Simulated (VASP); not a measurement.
# HfB (Fm-3m) in VASP: a series of runs, part 2 of 2

VASP 6.6.1. The steps go on from the part before.

### Step 5. Single point, PBEsol

Input file run.py:

```python
from ase import Atoms
from ase.calculators.vasp import Vasp
from ase.dft.bandgap import bandgap

atoms = Atoms(
    ['Hf', 'B'],
    cell=[[0.0, 2.31, 2.31], [2.31, 0.0, 2.31], [2.31, 2.31, 0.0]],
    scaled_positions=[[0.5, 0.5, 0.5], [0.0, 0.0, 0.0]],
    pbc=True,
)
calc = Vasp(
    directory='calc',
    xc='pbesol',
    pp='PBE',
    setups='materialsproject',
    prec='Accurate',
    encut=520,
    ediff=1e-06,
    ismear=0,
    sigma=0.1,
    lreal=False,
    lasph=True,
    nelm=100,
    algo='Normal',
    isif=2,
    lwave=False,
    lcharg=False,
    kpts=[10, 10, 10],
    gamma=True,
)
atoms.calc = calc

print('energy (eV):', atoms.get_potential_energy())
print('free energy (eV):', atoms.get_potential_energy(force_consistent=True))
print('forces (eV/A):')
print(atoms.get_forces())
print('stress (eV/A^3, Voigt):', atoms.get_stress())
print('Fermi level (eV):', calc.get_fermi_level())
gap, top, bottom = bandgap(calc)
print('band gap (eV):', gap, 'from (spin, k, band)', top, 'to', bottom)
```

Potentials or basis: VASP PAW PBE potentials, release 64 (Hf_pv, B).

Command:

```console
python run.py
```

What it wrote:

```text
energy (eV): -18.20046704
free energy (eV): -18.20383724
forces (eV/A):
[[-0. -0.  0.]
 [ 0.  0. -0.]]
stress (eV/A^3, Voigt): [-0.15132865 -0.15132865 -0.15132865 -0.          0.          0.        ]
Fermi level (eV): 4.97036023
band gap (eV): 0.0 from (spin, k, band) (None, None, None) to (None, None, None)
```

OUTCAR:

```text
ENCUT = 520.000000
   EDIFF = 1.00e-06
   GGA = PS
   PREC = Accurate
   ISIF = 2
   ISMEAR = 0
   NELM = 100
   LASPH = .TRUE.
   LREAL = .FALSE.

 ion  position               nearest neighbor table
   1  0.500  0.500  0.500-   2 2.31   2 2.31   2 2.31   2 2.31   2 2.31   2 2.31
   2  0.000  0.000  0.000-   1 2.31   1 2.31   1 2.31   1 2.31   1 2.31   1 2.31

  LATTYP: Found a face centered cubic cell.
 ALAT       =     4.6200000000

  Lattice vectors:

 A1 = (   0.0000000000,   2.3100000000,   2.3100000000)
 A2 = (   2.3100000000,   0.0000000000,   2.3100000000)
 A3 = (   2.3100000000,   2.3100000000,   0.0000000000)

Analysis of symmetry for initial positions (statically):
=====================================================================
 Subroutine PRICEL returns:
 Original cell was already a primitive cell.

 Routine SETGRP: Setting up the symmetry group for a
 face centered cubic supercell.

 Subroutine GETGRP returns: Found 48 space group operations
 (whereof 48 operations were pure point group operations)
 out of a pool of 48 trial point group operations.

The static configuration has the point symmetry O_h .

Analysis of symmetry for dynamics (positions and initial velocities):
=====================================================================
 Subroutine PRICEL returns:
 Original cell was already a primitive cell.

 Routine SETGRP: Setting up the symmetry group for a
 face centered cubic supercell.

 Subroutine GETGRP returns: Found 48 space group operations
 (whereof 48 operations were pure point group operations)
 out of a pool of 48 trial point group operations.

The dynamic configuration has the point symmetry O_h .

 Subroutine INISYM returns: Found 48 space group operations
 (whereof 48 operations are pure point group operations),
 and found     1 'primitive' translations

----------------------------------------------------------------------------------------

                                     Primitive cell

  volume of cell :      24.6528

  direct lattice vectors                    reciprocal lattice vectors
     0.000000000  2.310000000  2.310000000    -0.216450216  0.216450216  0.216450216
     2.310000000  0.000000000  2.310000000     0.216450216 -0.216450216  0.216450216
     2.310000000  2.310000000  0.000000000     0.216450216  0.216450216 -0.216450216

  length of vectors
     3.266833329  3.266833329  3.266833329     0.374902772  0.374902772  0.374902772

[... 87 lines left out ...]
   ISYM   =      2    0-nonsym 1-usesym 2-fastsym
   POTIM  = 0.5000    time-step for ionic-motion
   TEBEG  =    0.0;   TEEND  =   0.0 temperature during run
   PSTRESS=    0.0 pullay stress
   NELECT =      13.0000    total number of electrons
   NUPDOWN=      -1.0000    fix difference up-down
   EMIN   =  10.00;   EMAX   =-10.00  energy-range for DOS
   EFERMI =   0.00;   METHOD = LEGACY
   ISMEAR =     0;   SIGMA  =   0.10  broadening in eV -4-tet -1-fermi 0-gaus
   EFERMI_NEDOS =   21; number of points for ismear=-14 and -15
   IALGO  =     38    algorithm
   IMIX   =      4    mixing-type and parameters
     AMIX     =   0.40;   BMIX     =  1.00
     AMIX_MAG =   1.60;   BMIX_MAG =  1.00
  volume/ion in A,a.u.               =      12.33        83.18
  Fermi-wavevector in a.u.,A,eV,Ry     =   1.322617  2.499383 23.800871  1.749315
  Thomas-Fermi vector in A             =   2.452285
   LORBIT       =      0    0 simple, 1 ext, 2 COOP (PROOUT), +10 PAW based schemes
   GGA     = PS    functional components
   LHFCALC =     F    Hartree Fock is set to
   AEXX    =    0.0000 exact exchange contribution
   IVDW    =     0    specifies the selected vdW correction
   LEPSILON=     F    determine dielectric tensor
   LRPA    =     F    only Hartree local field effects (RPA)
 non-spin polarized calculation
 Gauss-broadening in eV      SIGMA  =   0.10
  energy-cutoff  :      520.00
  volume of cell :       24.65
 maximum number of plane-waves:       678
   NGX = 13   NGY = 13   NGZ = 13

 number of electron      13.0000002 magnetization

 Free energy of the ion-electron system (eV)
  ---------------------------------------------------
  ext. energy  EPLUGINS =         0.00000000
  ---------------------------------------------------
  free energy    TOTEN  =       -18.20383724 eV

  energy without entropy =      -18.19709684  energy(sigma->0) =      -18.20046704

 E-fermi :   4.9704     XC(G=0): -12.4034

 val. band max:        4.9379916184   @ k =  -0.2000   0.1000   0.0000
 cond. band min:       4.9935338538   @ k =   0.5000   0.3000   0.1000
 fundamental gap:      0.0555422354
 Fermi energy:         4.9703602312

 k-point     1 :       0.0000    0.0000    0.0000
  band No.  band energies     occupation
      1     -23.2477      2.00000
      2     -23.2477      2.00000
      3     -23.2477      2.00000
      4      -4.5699      2.00000
      5       7.1514      0.00000
      6       7.1514      0.00000
      7       7.1514      0.00000
      8       8.9868      0.00000
      9       8.9868      0.00000
     10       8.9868      0.00000
[... 287 lines left out ...]
 k-point    24 :       0.4000    0.3000    0.0000
  band No.  band energies     occupation
      1     -23.7980      2.00000
      2     -23.4711      2.00000
      3     -23.4480      2.00000
      4      -1.5990      2.00000
      5       2.8424      2.00000
      6       4.1835      2.00000
      7       6.3567      0.00000
      8       7.1703      0.00000
      9      11.3334      0.00000
     10      12.9628      0.00000

 [... further k-points ...]

------------------------ aborting loop because EDIFF is reached ----------------------------------------

  FORCE on cell =-STRESS in cart. coord.  units (eV):
  Direction    XX          YY          ZZ          XY          YZ          ZX
  --------------------------------------------------------------------------------------
  -------------------------------------------------------------------------------------
  Total        3.7306705      3.7306705      3.7306705      0.0000000      0.0000000     -0.0000000
  in kB      242.4552227    242.4552227    242.4552227      0.0000000      0.0000000     -0.0000000
  external PRESSURE =     242.4552227 kB  Pullay stress =       0.0000000 kB

 VOLUME and BASIS-vectors are now :
 -----------------------------------------------------------------------------
  energy-cutoff  :      520.00
  volume of cell :       24.65
      direct lattice vectors                 reciprocal lattice vectors
     0.000000000  2.310000000  2.310000000    -0.216450216  0.216450216  0.216450216
     2.310000000  0.000000000  2.310000000     0.216450216 -0.216450216  0.216450216
     2.310000000  2.310000000  0.000000000     0.216450216  0.216450216 -0.216450216

 POSITION                                       TOTAL-FORCE (eV/Angst)
 -----------------------------------------------------------------------------------
      2.31000      2.31000      2.31000        -0.000000     -0.000000      0.000000
      0.00000      0.00000      0.00000         0.000000      0.000000     -0.000000
 -----------------------------------------------------------------------------------
    total drift:                               -0.000000     -0.000000      0.000000

  FREE ENERGIE OF THE ION-ELECTRON SYSTEM (eV)
  ---------------------------------------------------
  free  energy   TOTEN  =       -18.2038372373 eV

  energy  without entropy=      -18.1970968436  energy(sigma->0) =      -18.20046704
```

INCAR:

```text
ENCUT = 520.000000
SIGMA = 0.100000
EDIFF = 1.00e-06
ALGO = Normal
GGA = PS
PREC = Accurate
ISIF = 2
ISMEAR = 0
NELM = 100
LASPH = .TRUE.
LCHARG = .FALSE.
LWAVE = .FALSE.
LREAL = .FALSE.
```

It took 11 s on 1 thread of Intel Xeon Platinum 8488C (Sapphire Rapids), shared host; peak memory 0.14 GiB.

What came out:

```
Free energy            : -18.2038 eV
Pressure               : 24.2 GPa
Band gap on the k mesh : none (metal or under the smearing width)
```

Levels at points of the mesh, in eV from the Fermi level:
| k point | band 5 | band 6 | band 7 | band 8 | band 9 | band 10 |
| --- | --- | --- | --- | --- | --- | --- |
| (0.00, 0.00, 0.00) | 2.18 | 2.18 | 2.18 | 4.02 | 4.02 | 4.02 |
| (0.50, 0.00, 0.00) | -3.97 | -1.35 | -1.35 | 6.54 | 6.54 | 7.59 |
| (0.50, 0.50, 0.00) | -1.12 | -0.87 | 2.42 | 2.42 | 6.26 | 7.91 |

Caveat: so large a pressure means that the cell lies far from this level's equilibrium, or that cutoff or potentials fall short; the potentials were made for another functional, which shifts forces and pressure.

### Step 6. Overview

| task | level | potentials or basis | cell | k mesh | cutoff (eV) | smearing | target pressure | mesh quality | gap on the mesh (eV) | pressure (GPa) |
| --- | --- | --- | --- | --- | --- | --- | --- | --- | --- | --- |
| relaxation of cell and atoms | LDA | VASP PAW LDA potentials, release 64 (Hf_pv, B) | relaxed to 30 GPa | 10 × 10 × 10 | 600 | fermi-dirac 0.05 eV | 30 GPa | not flagged | none | 30.0 |
| single point | PBE | VASP PAW PBE potentials, release 64 (Hf_sv_GW, B_GW) | as given | 5 × 5 × 5 | 450 | gaussian 0.02 eV | - | coarse | none | 31.2 |
| single point | PBEsol | VASP PAW PBE potentials, release 64 (Hf_pv, B) | as given | 10 × 10 × 10 | 520 | gaussian 0.1 eV | - | not flagged | none | 24.2 |

Alike in all rows: no spin polarisation.

Caveats: some runs use coarse meshes; the cell is relaxed towards a set pressure, so the enthalpy falls and the energy may rise (some runs); the pressure on the cell as given is tens of GPa (some runs); so large a pressure means that the cell lies far from this level's equilibrium, or that cutoff or potentials fall short (some runs); the potentials were made for another functional, which shifts forces and pressure (some runs).

Total energies depend on the potentials used, so only differences within one code and one set of settings carry meaning.
